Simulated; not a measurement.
What DFT gives for SbPbClO$_{2}$

```xyz
10
Lattice="2.7822 6.0803 0.0000 2.7822 -6.0803 0.0000 0.0000 0.0000 -5.4104" Properties=species:S:1:pos:R:3 pbc="T T T"
Pb    2.7822   -1.4447   -4.0578
Pb    2.7822    1.4447   -1.3526
Sb    2.7822   -5.1135   -4.0578
Sb    2.7822    5.1135   -1.3526
O     1.2147    0.0000    0.0000
O     4.3497    0.0000   -2.7052
O     4.3497    0.0000    0.0000
O     1.2147    0.0000   -2.7052
Cl    2.7822    2.9891   -4.0578
Cl    2.7822   -2.9891   -1.3526
```

Method: r2SCAN, no spin polarisation; PAW, plane waves to 500 eV, 5×5×5 Γ-centred mesh, fermi-dirac occupations (width 0.1 eV), atoms fixed.

Q: Which atom feels the largest force, and which way?

A: The largest is on O5 (and as large on other atoms): 1.05 eV/Å, components (1.05, 0.00, 0.00). It makes 126° with the line to a nearest neighbour, Sb3 at 2.06 Å.

Q: Describe some of the short contacts.

A: Sb–O at 2.06 Å: least valence density 0.69 e/Å³ and ELF 0.28 there. O–O at 2.43 Å: least valence density 0.26 e/Å³ and ELF 0.08 there, a closed-shell (ionic or weak) contact. Pb–O at 2.52 Å: least valence density 0.28 e/Å³ and ELF 0.14 there, a closed-shell (ionic or weak) contact. Both are smooth PAW fields, read partly inside the augmentation spheres.

Q: Is the cell too large or too small?

A: The pressure is 4.0 GPa (compression positive), so with the atoms held at these fractions the cell would first expand; the forces are large, so a full relaxation may end otherwise. The principal stresses 2.6, 3.6, 5.9 GPa differ, so its shape would change too.

Q: What is the band gap?

A: The gap is 2.31 eV, direct at the points sampled. A semilocal functional usually gives too small a gap.

Q: Which element gives electrons and which takes them?

A: Bader charges in e: Sb +1.95, Pb +1.41, Cl -0.76, O -1.30. In the mean Sb gives up most and O takes most.

Origin: a database entry at a rescaled volume. Caveats: no spin-orbit coupling, which can shift this gap by tenths of an eV.

Cost: the run behind this (10 atoms in its input) took 85 s (wall time) on one thread (processor not recorded). The program was a development build.
